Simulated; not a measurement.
**AlGaN$_{2}$: relaxed-ion elastic tensor**

Theory: DFT PBE, scalar-relativistic, plane waves, PAW. Cutoff 420 eV, 8×8×6 k-points (Γ-centred), fixed occupations. No spin polarisation.

Equilibrium structure at this level:
```xyz
4
Lattice="3.1683 0.0000 0.0000 0.0000 3.1683 0.0000 0.0000 0.0000 4.4630" Properties=species:S:1:pos:R:3 pbc="T T T"
Al    1.5842    1.5842    2.2315
Ga    0.0000    0.0000    0.0000
N     1.5842    0.0000    3.2949
N     0.0000    1.5842    1.1681
```

It was relaxed at this level from a Materials Project cell.

**Question.** Give the relaxed-ion elastic constants (GPa, Voigt order xx yy zz yz xz xy, on the Cartesian axes of the cell above).

**Answer.**
C11 = 365.9, C12 = 44.1, C13 = 140.0, C22 = 365.9, C23 = 140.0, C33 = 263.5, C44 = 157.8, C55 = 157.8, C66 = 64.7 GPa; the others vanish.

**Question.** Is the crystal stable against homogeneous strain?

**Answer.** Yes: the least eigenvalue of the tensor is 64.7 GPa.

**Question.** And the moduli of a polycrystal (Hill averages)?

**Answer.** B = 183 GPa, G = 110 GPa, E = 275 GPa, ν = 0.25.

Time and hardware: the PBE elastic-constant run behind this (4 atoms in its input) took 2.6 min on one thread of Intel Xeon 6975P-C (Granite Rapids), with a peak memory of 0.49 GiB. The host was shared, so the time is rough. The program was a development build.
